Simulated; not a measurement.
**PdRh under changes of volume**

One of the cells (14.811 Å³/atom); the others are scaled copies at fixed shape and fractional positions:

```xyz
2
Lattice="1.3792 0.7963 4.4952 -1.3792 0.7963 4.4952 0.0000 -1.5926 4.4952" Properties=species:S:1:pos:R:3 pbc="T T T"
Pd    0.0000    0.0000    0.0000
Rh    0.0000    0.0000    6.7429
```

The cell comes from a database or a generator and needn't be the stable form of this composition.

* Program: an electronic-structure code
* Functional: LDA
* Potentials or basis: built-in PAW
* Cutoff: 420 eV (not typed: the program's choice for these potentials)
* k mesh: 11 × 11 × 11
* Occupations: fermi-dirac, width 0.05 eV
* Spin: no spin polarisation

```tsv
volume (Å³/atom)	energy over the lowest point (meV/atom)	pressure (GPa)
13.922	0.00	-4.4
14.218	12.91	-9.3
14.515	34.29	-13.6
14.811	63.07	-17.3
15.107	98.28	-20.5
15.403	?	?
15.699	184.66	-25.7
```

**Question.** What does the run at 15.403 Å³/atom give?

**Answer.** Energy over the lowest point 139.05 meV/atom; pressure -23.3 GPa.

Worked out: A Birch-Murnaghan fit of order 3 (a polynomial in V^(-2/3)) to the other rows has its minimum at 13.68 Å³/atom, just outside them, with B0 = V·E''(V) = 271 GPa and B' = 5.3 at fixed shape and positions, which overstates the stiffness. It gives 139.04 meV/atom at 15.403 Å³/atom, against the run's 139.05, and -dE/dV = -23.4 GPa, against -23.3.

Energies are extrapolated to zero smearing.

Caveats: the PAW data sets come from PBE, with cores solved anew for the run's functional, which leaves a small shift of forces and pressure.

Timing: 7 timed runs behind this (LDA single point; inputs of 2 atoms) took 3.1 to 6 s of wall time each (median 4.2 s), on one thread of Intel Xeon at 2.3 GHz. Launch command: `dft run input.yaml --threads 1 --pin off --max-ram 3584MiB --backend cpu --events-out ev --progress --plain --runs-dir out`. The hosts were shared, and the program was a development build.
